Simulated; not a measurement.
**What DFT gives for Cs$_{2}$PbCl$_{6}$**

```yaml
crystal:
  lattice:
    - [0.00000, 5.22892, 5.22892]
    - [5.22892, 0.00000, 5.22892]
    - [5.22892, 5.22892, 0.00000]
  atoms:
    - { symbol: Pb, position: [0.00000, 0.00000, 0.00000] }
    - { symbol: Cs, position: [0.25000, 0.25000, 0.25000] }
    - { symbol: Cs, position: [0.75000, 0.75000, 0.75000] }
    - { symbol: Cl, position: [0.76000, 0.24000, 0.24000] }
    - { symbol: Cl, position: [0.24000, 0.76000, 0.24000] }
    - { symbol: Cl, position: [0.24000, 0.76000, 0.76000] }
    - { symbol: Cl, position: [0.76000, 0.24000, 0.76000] }
    - { symbol: Cl, position: [0.24000, 0.24000, 0.76000] }
    - { symbol: Cl, position: [0.76000, 0.76000, 0.24000] }
```

The numbers come from plane-wave PAW DFT: r2SCAN, no spin polarisation, 500 eV, 4×4×4 Γ-centred k points, methfessel-paxton occupations (width 0.0129 eV). Nothing was relaxed.

**Question.** Is it stable against the elements?

**Answer.** -1.61 eV an atom against the elements' usual phases (free molecules for gases, crystals otherwise, with no correction for O₂ or N₂), so it is bound against them; other compounds may still compete. Relaxing would lower it.

**Question.** Describe some of the short contacts.

**Answer.** Pb–Cl at 2.51 Å: least valence density 0.49 e/Å³ and ELF 0.35 there. Cs–Cl at 3.70 Å: least valence density 0.05 e/Å³ and ELF 0.03 there, a closed-shell (ionic or weak) contact. Both are smooth PAW fields, read partly inside the augmentation spheres.

**Question.** Which element gives electrons and which takes them?

**Answer.** Bader charges in e: Cs +0.89, Pb +1.78, Cl -0.59. In the mean Pb gives up most and Cl takes most.

**Question.** What does the stress say?

**Answer.** The pressure is 1.3 GPa (compression positive), so with the atoms held at these fractions the cell would first expand.

**Question.** Metal or insulator? Give the gap.

**Answer.** The gap is 1.97 eV, direct at the points sampled.

Origin: a database entry at a rescaled volume. Caveats: no spin-orbit coupling, which can shift this gap by tenths of an eV.

The run behind this (9 atoms in its input) took 62 s (wall time) on one thread (processor not recorded). The program was a development build.
